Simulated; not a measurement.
Bands of BaO

```
Ba O
1.0
     4.75922    0.00000    0.00000
     0.00000    4.75922    0.00000
     0.00000    0.00000    3.95136
Ba O
2 2
Direct
  0.00000 0.50000 0.27246
  0.50000 0.00000 0.72754
  0.50000 0.50000 0.00000
  0.00000 0.00000 0.00000
```

Atoms are numbered in the order listed.

The conventional cell has a = 4.759 Å, b = 4.759 Å, c = 3.951 Å, α = 90.00°, β = 90.00°, γ = 90.00°. Ba (atom 1) has 4 O at 2.61 Å as nearest neighbours. Around O (atom 3) lie 4 Ba at 2.61 Å.

Structure from Materials Project entry mp-7487 (possibly hypothetical), not relaxed further.

No spin–orbit coupling, which matters for the heavy atoms here.

Computed with DFT, LDA, all-electron LAPW, scalar-relativistic.

The runs use a Γ-centred 5×5×6 k mesh, Fermi–Dirac smearing of 0.02 eV, basis error target 0.5 meV/atom, no spin polarisation.

Points in fractions of the reciprocal vectors of this cell: Γ (0, 0, 0), X (0, 0.5, 0), M (0.5, 0.5, 0), Z (0, 0, 0.5), R (0, 0.5, 0.5), A (0.5, 0.5, 0.5). The path joins them by straight lines in the order Γ–X–M–Γ–Z–R–A–Z–X; legs that retrace an earlier one aren't tabulated. Energies are in eV from the top of the valence band.

Problem. List the levels at Γ between -14 and 5 eV.

Solution. -11.39 (×2), -10.41, -10.29 (×2), -10.24, -1.43, -0.67, -0.55 (×2), -0.09 (×2), 2.62, 3.82, 3.96, 4.39.

Problem. List the levels at A between -14 and 5 eV.

Solution. -11.37 (×2), -11.05 (×2), -9.49 (×2), -0.86 (×2), -0.68 (×2), -0.47 (×2), 4.52 (×2), 4.87 (×2).

Problem. List the levels at M between -14 and 5 eV.

Solution. -10.57 (×2), -10.19 (×2), -10.15 (×2), -1.68 (×2), -0.79 (×2), -0.27 (×2), 3.42 (×2), 4.68 (×2).

Problem. What is the band gap?

Solution. 2.62 eV, indirect from the line M (0.5, 0.5, 0)–Γ to Γ.

The run behind this (4 atoms in its input) took 27 s of wall time on one thread (processor not recorded). Command: `dft run input.yaml --threads 1 --pin off --max-ram 4096MiB --backend cpu --events-out ev --progress --plain --runs-dir out`. The program was a development build.
